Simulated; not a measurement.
**SnSb2Te4: experiment and calculation**

**What was measured.**

From “Pressure-induced superconductivity in SnSb2Te4”, 2019, arxiv:1907.02381, for a bulk crystal of SnSb2Te4 at 300 K: lattice constant a 4.304 ± 0.001 Å.

“Structural and WAL analysis of Topological single-crystal SnSb2Te4”, 2021, arxiv:2107.03014 reports, for a powder of SnSb2Te4: lattice constant c 41.6287 ± 0.0002 Å.

The results are compared with them further down.

Method: DFT PBE, scalar-relativistic, plane waves, PAW.

Plane waves to 420 eV, a k mesh through Γ of 12×12×12 on the computed 7-atom cell and Gaussian smearing (0.02 eV); no spin polarisation.

Relaxed structure, symmetry kept:

```cif
data_structure
_symmetry_space_group_name_H-M 'R-3m:H'
_symmetry_Int_Tables_number 166
_cell_length_a 4.3895
_cell_length_b 4.3895
_cell_length_c 42.5623
_cell_angle_alpha 90.000
_cell_angle_beta 90.000
_cell_angle_gamma 120.000
_cell_volume 710.20
loop_
_atom_site_label
_atom_site_type_symbol
_atom_site_symmetry_multiplicity
_atom_site_Wyckoff_symbol
_atom_site_fract_x
_atom_site_fract_y
_atom_site_fract_z
_atom_site_occupancy
Sn1 Sn 3 a 0.00000 0.00000 0.00000 1
Sb1 Sb 6 c 0.66667 0.33333 0.75825 1
Te1 Te 6 c 0.33333 0.66667 0.79730 1
Te2 Te 6 c 0.33333 0.66667 0.95505 1
```

| Item | Value |
| --- | --- |
| Space group | R-3m (No. 166) |
| Volume per atom | 33.82 Å³ |
| Formation energy from the elements' standard states (uncorrected) | -0.174 eV/atom |
| Kohn–Sham band gap | 0.29 eV |
| Löwdin character of the top 1 eV of the valence band | Te 5p 75 %, Sb 5s 7 % |
| Löwdin character of the lowest 1 eV of the conduction band | Sb 5p 42 %, Te 5p 28 %, Sn 5p 20 %, unprojected 4 % |
| Bader charges (e) | Sn (1 in the cell) 0.65, Sb (2 in the cell) 0.56, Te (2 in the cell) -0.33, Te (2 in the cell) -0.56 |

Spin-orbit coupling is left out, which matters for the bands of heavy elements. The cell holds layers, and where no dispersion correction was added their binding is poorly described.

Against the measured lattice constant a of SnSb2Te4, 4.304 Å (300 K; the paper above), the calculated 4.389 Å is off by +2.0 %. 2 values of this kind are on record (4.2977 to 4.304 Å); this one was drawn at random, those with a stated uncertainty first. Measured lattice constant c of SnSb2Te4: 41.6287 Å (powder; the paper above). This calculation gives 42.562 Å (+2.2 %). 2 values of this kind are on record (41.6287 to 41.739 Å); this one was drawn at random, those with a stated uncertainty first. The calculation is for 0 K without zero-point motion.

Cost: 1 run of about 11 core-minutes, on Arm Neoverse V2 (shared hosts).